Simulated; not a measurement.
Sr4Ta2O9 — ⁸⁷Sr NMR of the central transition

Cell: a Materials Project structure (computed, not necessarily an observed phase).

Space group P-3c1 (No. 165); a = 5.9461, c = 15.3865 Å, γ = 120.00°.

```
site  Wyckoff  site symmetry       x       y       z
 Sr1       4d            3..  0.3333  0.6667  0.5278
 Sr2       4d            3..  0.3333  0.6667  0.8011
  Ta       4c            3..  0.0000  0.0000  0.6495
 O13       6f            .2.  0.0000  0.7516  0.2500
 O14      12g              1  0.0399  0.7306  0.9071
```

One atom of each set is listed.

Level of theory: DFT, r2SCAN, plane waves and PAW, scalar-relativistic, 500 eV cutoff, Γ-centred 5×5×2 k-points, Fermi–Dirac smearing 0.02 eV.

⁸⁷Sr has I = 9/2 and Q = 305.0 mb (Pyykkö 2018); at 7.05 T its Larmor frequency is ν₀ = 13.1 MHz. Only the quadrupole interaction is simulated: positions count from each site's isotropic chemical shift, and shift anisotropy, dipolar and J coupling are left out.

The Sr sites: Sr1 (4 atoms; 6 O at 2.50–2.70 Å); Sr2 (4 atoms; 6 O at 2.41–2.55 Å).

Fitted components of the simulated spectrum:

```
component  |C_Q| (MHz)     η
        A         25.2  0.00
        B         61.8  0.00
```

**Question.** Which site most likely gives which component?

**Answer.** By the calculation, A is Sr1, B is Sr2. An axis of threefold or higher order runs through Sr1 and Sr2, so V_zz lies along it and η is zero. Like point charges on the first shell alone (each adding as 1/d³) would give the same order.

With ν_Q/ν₀ up to 0.20, terms beyond second order are no longer negligible.

The largest force is 0.4 eV/Å, so the atoms aren't at the calculated equilibrium and relaxing them would move these values. Without spin–orbit coupling (the program notes it for Sr) the gradients can shift by some per cent, and by up to a factor of two, as the program warns.

Hardware: 1 thread of Intel Xeon Platinum 8488C (Sapphire Rapids) (x86_64; 48 cores open to the job, memory cap 2.5 GiB, no GPU), a shared host with a load of 0.3 a core. Wall time 79 s, CPU time 79 s, peak memory 2.1 GiB.
